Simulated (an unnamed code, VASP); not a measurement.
# Cr, level by level in two programs

```xyz
2
Lattice="2.7140 0.0000 0.0000 -1.3570 2.3504 0.0000 0.0000 0.0000 4.4100" Properties=species:S:1:pos:R:3 pbc="T T T"
Cr    1.3570    0.7835    3.3075
Cr    0.0000    1.5669    1.1025
```

This isn't the form of Cr at room conditions, which is bcc.

Single points on this cell with VASP 6.6.1 and the unnamed code. Each row is one pair of runs. Alike in all rows: spin: collinear, typed start; k mesh: 11 × 11 × 6; the unnamed code's potentials, cutoff: unnamed-code PAW, 420 eV.

```tsv
level	smearing	VASP's potentials, cutoff	gap on the k mesh at the Fermi level (eV), VASP	gap on the k mesh at the Fermi level (eV), the unnamed code	net moment per atom (μB), VASP	net moment per atom (μB), the unnamed code
PBE	gaussian, width 0.027 eV	VASP PAW PBE potentials, release 64 (Cr_pv), 520 eV	none	none	0.87	0.87
PBE	gaussian, width 0.028 eV	VASP PAW PBE potentials, release 64 (Cr_pv), 520 eV	none	none	0.87	0.87
LDA	fermi-dirac, width 0.05 eV	VASP PAW LDA potentials, release 64 (Cr_pv), 520 eV	?	none	?	0.55
PBEsol	fermi-dirac, width 0.05 eV	VASP PAW PBE potentials, release 64 (Cr_pv), 520 eV	none	none	0.84	0.82
```

Fill in what VASP gave in row 3.

gap on the k mesh at the Fermi level (eV): none; net moment per atom (μB): 0.24.

A gap of «none» marks a metal or a gap that the smearing closes.

In some rows the two programs ended in different magnetic states.

Wall times: LDA single point in the unnamed code, 5.8 s on 2 threads. Between them, the runs used 1 to 2 threads of various AMD EPYC and Intel Xeon processors. Each time covers all that its run computed. The hosts were shared, and the unnamed code was a development build.
